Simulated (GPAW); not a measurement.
Runs of GPAW 26.7.0 on CO2. The structure is tetragonal, space group I-42d (No. 122). The conventional cell has a = 3.949 Å, b = 3.949 Å, c = 6.028 Å, α = 90.00°, β = 90.00°, γ = 90.00°. O (site symmetry 2) is surrounded by 2 C at 1.40 Å. C (site symmetry -4) is surrounded by 4 O at 1.40 Å. The cell comes from a database or a generator and needn't be the stable form of this composition.

| task | level | potentials or basis | cell | k mesh | cutoff (eV) | smearing | band path | band points | data set | response ecut | response k mesh | mesh quality | gap on the mesh (eV) | pressure (GPa) | largest force (eV/Å) |
| --- | --- | --- | --- | --- | --- | --- | --- | --- | --- | --- | --- | --- | --- | --- | --- |
| band structure | LDA | JTH PAW 2.0, LDA, pw | as given | 6 × 6 × 6 | 800 | fermi-dirac 0.05 eV | GXYSGZS1NPY1Z,XP | 100 | C jth, O jth | - | - | coarse | (a) | -15.3 | (b) |
| band structure | r2SCAN | GPAW PAW data sets (gpaw-data 1.2.1), pw | as given | 6 × 6 × 6 | 800 | fermi-dirac 0.05 eV | GXYSGZS1NPY1Z,XP | 100 | - | - | - | not flagged | 8.49 | (c) | 0.22 |
| dielectric tensor | LDA | the program's PAW data sets (release 1.2.1) made for this functional, pw | as given | 8 × 8 × 8 | 600 | fermi-dirac 0.001 eV | - | - | - | 80 eV | 10 × 10 × 10 | not flagged | 7.45 | - | - |
| relaxation of cell and atoms | r2SCAN+D3(BJ) | GPAW PAW data sets (gpaw-data 1.2.1), pw | relaxed | 6 × 6 × 6 | 800 | fermi-dirac 0.05 eV | - | - | - | - | - | coarse | 8.56 | -0.1 | - |

Alike in all rows: no spin polarisation.

**Question.** Estimate the missing entries.

**Answer.** (a) 7.40; (b) 0.61; (c) -7.5.

Caveats: the PAW data sets were made with another functional, which shifts forces and pressure a little (some runs); the program truncates these outside data sets (some runs); so large a pressure means that the cell lies far from this level's equilibrium, or that cutoff or potentials fall short (some runs); the long-wavelength limit can be off by a per cent or two (some runs); the real-space grid changes only in steps as the cell moves (some runs).

A k mesh can miss the band edges.

Not every run made on this cell is shown here.

Cost: 4 timed runs behind this (inputs of 6 atoms) took 1.7 to 37 min of wall time each, on one thread of various AMD EPYC, Arm Neoverse and Intel Xeon processors. Among them: LDA band structure, 1.7 min; r2SCAN band structure, 9.1 min; r2SCAN+D3(BJ) cell relaxation, 37 min. The times give a sense of scale, and aren't a controlled comparison. The hosts were shared with other jobs, which can slow a run.
